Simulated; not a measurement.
**CaF$_{2}$ (P4/mmm), a sublattice moved along a line**

Theory: DFT LDA, scalar-relativistic, plane waves, PAW. Cutoff 420 eV, Γ-centred 6×6×8 k-points, Gaussian smearing of 0.05 eV. No spin polarisation. Energies are free energies at this smearing, counted from the undisturbed cell; pressure is positive in compression.

Zero of the scan (as given, not relaxed at this level; it stands at -8.1 GPa; this form isn't the usual structure):

```
Ca F
1.0
     3.74957    0.00000    0.00000
     0.00000    3.74957    0.00000
     0.00000    0.00000    3.02289
Ca F
1 2
Direct
  0.00000 0.00000 0.50000
  0.00000 0.50000 0.00000
  0.50000 0.00000 0.00000
```

Every F atom is moved by x along the Cartesian unit vector (1.000, 0.000, 0.000); the cell and all other atoms stay fixed. At -8 GPa the given cell is far from its own equilibrium, so these figures belong to a strongly strained crystal.

```tsv
x (Å)	ΔE (meV/cell)	force along x on the moved atoms (eV/Å)	pressure (GPa)	gap on the mesh (eV)
-0.2000	39.4	0.44	-6.9	5.06
-0.1000	9.0	0.19	-7.8	4.94
0.0000	0.0	0.00	-8.1	4.90
0.0250	0.5	-0.04	-8.1	4.90
0.0500	2.2	-0.09	-8.1	4.91
0.0750	5.0	-0.14	-8.0	4.93
0.1250	?	-0.24	-7.7	?
0.1500	21.1	-0.30	-7.5	4.99
0.1750	?	-0.37	-7.2	?
```

By symmetry 0.2000 repeats -0.2000, -0.1500 repeats 0.1500, 0.1000 repeats -0.1000, -0.0500 repeats 0.0500 in energy, with the opposite slope along the path.

(1) Give the withheld values.

Answers

(1) ΔE (meV/cell) at x (Å) = 0.1250: 14.3; gap on the mesh (eV) at x (Å) = 0.1250: 4.97; ΔE (meV/cell) at x (Å) = 0.1750: 29.4; gap on the mesh (eV) at x (Å) = 0.1750: 5.03.

Timing: 9 of the runs behind this (LDA single point; inputs of 3 atoms) took 3.4 to 6.5 s of wall time each (median 4 s), on one thread of Intel Xeon Platinum 8375C (Ice Lake) or Intel Xeon at 2.5 GHz (Skylake/Cascade Lake). Launch command: `dft run input.yaml --threads 1 --pin off --max-ram 2560MiB --backend cpu --events-out ev --progress --plain --runs-dir out`. The hosts were shared with other jobs. The program was a development build.
